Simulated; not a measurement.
## LiPt: levels along high-symmetry lines

```yaml
crystal:
  lattice:
    - [2.74628, 0.00000, 0.00000]
    - [-1.37314, 2.37835, 0.00000]
    - [0.00000, 0.00000, 4.17047]
  atoms:
    - { symbol: Li, position: [0.00000, 0.00000, 0.50000] }
    - { symbol: Pt, position: [0.66667, 0.33333, 0.00000] }
```

Atom numbers follow the list: Li1, Pt2.

Structure from Materials Project entry mp-11807 (possibly hypothetical), not relaxed further.

Spin polarisation is left out, and whether a magnetic state lies lower isn't shown here.

No spin–orbit coupling, which matters for the heavy atoms here.

Method: DFT, PBE, all-electron LAPW, scalar-relativistic.

Settings: a Γ-centred 14×14×8 k mesh, Fermi–Dirac smearing of 0.03 eV, basis error target 0.5 meV/atom, no spin polarisation.

Points in fractions of the reciprocal vectors of this cell: Γ (0, 0, 0), M (0.5, 0, 0), K (0.333, 0.333, 0), A (0, 0, 0.5), L (0.5, 0, 0.5), H (0.333, 0.333, 0.5). The path joins them by straight lines in the order Γ–M–K–Γ–A–L–H–A–L; legs that retrace an earlier one aren't tabulated. Energies are in eV from the Fermi level.

(1) Metal or insulator at this level of theory?

(2) Tabulate bands 18 to 25, counted from the lowest band of the run, along the path.

Results:

(1) No gap opens: metallic or semimetallic.

(2) 
| k (1/Å) | point | band 18 | band 19 | band 20 | band 21 | band 22 | band 23 | band 24 | band 25 |
| --- | --- | --- | --- | --- | --- | --- | --- | --- | --- |
| 0.00 | Γ | -8.14 | -4.61 | -3.18 | -3.18 | -0.88 | -0.88 | 0.53 | 7.56 |
| 0.19 |  | -7.94 | -4.55 | -3.29 | -3.04 | -1.45 | -0.92 | 1.20 | 7.55 |
| 0.38 |  | -7.41 | -4.39 | -3.52 | -2.63 | -2.30 | -1.02 | 2.34 | 7.49 |
| 0.57 |  | -6.66 | -4.25 | -3.55 | -3.08 | -1.99 | -1.17 | 3.59 | 7.32 |
| 0.75 |  | -6.07 | -4.16 | -3.71 | -2.99 | -1.32 | -1.19 | 4.86 | 6.86 |
| 0.94 |  | -5.95 | -4.18 | -3.82 | -1.89 | -1.46 | -0.36 | 5.85 | 6.05 |
| 1.13 |  | -6.04 | -4.46 | -3.50 | -1.55 | -0.51 | 0.30 | 4.56 | 7.01 |
| 1.32 | M | -6.09 | -4.56 | -3.38 | -1.59 | 0.28 | 0.55 | 3.82 | 7.40 |
| 1.43 |  | -6.02 | -4.54 | -3.37 | -1.66 | -0.27 | 1.09 | 3.82 | 7.52 |
| 1.54 |  | -5.81 | -4.47 | -3.33 | -1.86 | -0.93 | 1.69 | 3.83 | 7.85 |
| 1.65 |  | -5.47 | -4.35 | -3.27 | -2.15 | -1.56 | 2.21 | 3.84 | 7.86 |
| 1.76 |  | -5.02 | -4.19 | -3.20 | -2.49 | -2.15 | 2.61 | 3.82 | 7.36 |
| 1.87 |  | -4.51 | -4.00 | -3.13 | -2.85 | -2.68 | 2.89 | 3.75 | 7.01 |
| 1.97 |  | -4.00 | -3.78 | -3.18 | -3.17 | -3.05 | 3.10 | 3.58 | 6.84 |
| 2.08 | K | -3.62 | -3.59 | -3.54 | -3.37 | -3.05 | 3.30 | 3.36 | 6.80 |
| 2.30 |  | -4.14 | -3.92 | -3.37 | -3.03 | -2.91 | 2.65 | 4.22 | 6.85 |
| 2.52 |  | -4.40 | -4.04 | -4.00 | -3.20 | -2.33 | 1.51 | 5.80 | 7.05 |
| 2.74 |  | -5.03 | -4.35 | -3.83 | -3.55 | -1.80 | 0.01 | 5.93 | 6.96 |
| 2.96 |  | -6.15 | -4.12 | -3.90 | -3.32 | -1.38 | -1.38 | 4.27 | 7.29 |
| 3.17 |  | -7.17 | -4.30 | -3.67 | -2.54 | -2.40 | -1.09 | 2.74 | 7.46 |
| 3.39 |  | -7.88 | -4.53 | -3.33 | -2.99 | -1.58 | -0.93 | 1.36 | 7.54 |
| 3.61 | Γ | -8.14 | -4.61 | -3.18 | -3.18 | -0.88 | -0.88 | 0.53 | 7.56 |
| 3.72 |  | -8.12 | -4.58 | -3.18 | -3.18 | -0.88 | -0.88 | 0.39 | 7.76 |
| 3.82 |  | -8.09 | -4.50 | -3.18 | -3.18 | -0.89 | -0.89 | 0.00 | 8.30 |
| 3.93 |  | -8.04 | -4.35 | -3.18 | -3.18 | -0.91 | -0.91 | -0.54 | 9.09 |
| 4.04 |  | -7.99 | -4.13 | -3.18 | -3.18 | -1.14 | -0.92 | -0.92 | 10.03 |
| 4.15 |  | -7.95 | -3.85 | -3.17 | -3.17 | -1.73 | -0.93 | -0.93 | 11.01 |
| 4.25 |  | -7.92 | -3.53 | -3.17 | -3.17 | -2.25 | -0.94 | -0.94 | 11.90 |
| 4.36 | A | -7.90 | -3.32 | -3.17 | -3.17 | -2.53 | -0.95 | -0.95 | 12.32 |
| 4.55 |  | -7.70 | -3.29 | -3.24 | -3.03 | -2.73 | -0.99 | -0.78 | 12.45 |
| 4.74 |  | -7.12 | -3.53 | -3.18 | -3.08 | -2.61 | -1.10 | -0.42 | 12.63 |
| 4.93 |  | -6.34 | -3.68 | -3.67 | -2.83 | -1.97 | -1.27 | -0.01 | 12.06 |
| 5.12 |  | -5.84 | -4.12 | -3.17 | -2.51 | -1.44 | -1.17 | 0.40 | 10.72 |
| 5.31 |  | -5.85 | -4.48 | -2.25 | -1.75 | -1.59 | -0.35 | 0.78 | 9.32 |
| 5.49 |  | -5.98 | -4.70 | -2.02 | -1.70 | -0.02 | 0.30 | 1.07 | 6.93 |
| 5.68 | L | -6.04 | -4.78 | -1.94 | -1.73 | 0.56 | 1.02 | 1.18 | 5.67 |
| 5.79 |  | -5.97 | -4.76 | -1.94 | -1.82 | -0.03 | 1.26 | 1.64 | 5.65 |
| 5.90 |  | -5.75 | -4.69 | -2.05 | -1.92 | -0.75 | 1.47 | 2.48 | 5.58 |
| 6.01 |  | -5.41 | -4.58 | -2.36 | -1.89 | -1.43 | 1.76 | 3.34 | 5.48 |
| 6.12 |  | -4.97 | -4.43 | -2.71 | -2.06 | -1.85 | 2.08 | 4.23 | 5.36 |
| 6.23 |  | -4.47 | -4.24 | -3.06 | -2.61 | -1.83 | 2.40 | 5.06 | 5.32 |
| 6.34 |  | -4.04 | -3.97 | -3.37 | -3.09 | -1.81 | 2.65 | 5.18 | 6.03 |
| 6.45 | H | -3.92 | -3.64 | -3.53 | -3.39 | -1.81 | 2.75 | 5.20 | 5.99 |
| 6.66 |  | -4.18 | -4.12 | -3.15 | -3.11 | -1.84 | 2.38 | 4.14 | 6.55 |
| 6.88 |  | -4.38 | -4.32 | -3.60 | -2.52 | -2.02 | 1.66 | 2.05 | 7.90 |
| 7.10 |  | -4.63 | -4.28 | -4.20 | -2.34 | -1.97 | 0.15 | 0.93 | 9.67 |
| 7.32 |  | -5.78 | -4.05 | -3.84 | -2.71 | -1.51 | -1.35 | 0.29 | 11.64 |
| 7.54 |  | -6.87 | -3.66 | -3.32 | -3.03 | -2.38 | -1.19 | -0.27 | 12.69 |
| 7.75 |  | -7.63 | -3.32 | -3.24 | -2.98 | -2.79 | -1.00 | -0.73 | 12.48 |
| 7.97 | A | -7.90 | -3.32 | -3.17 | -3.17 | -2.53 | -0.95 | -0.95 | 12.32 |

The run behind this (2 atoms in its input) took 39 s (wall time) on one thread of Intel Xeon 6975P-C (Granite Rapids), with a peak memory of 0.56 GiB. The command was `dft run input.yaml --threads 1 --pin off --max-ram 2048MiB --backend cpu --events-out ev --progress --plain --runs-dir out`. The host was shared, and the program was a development build.
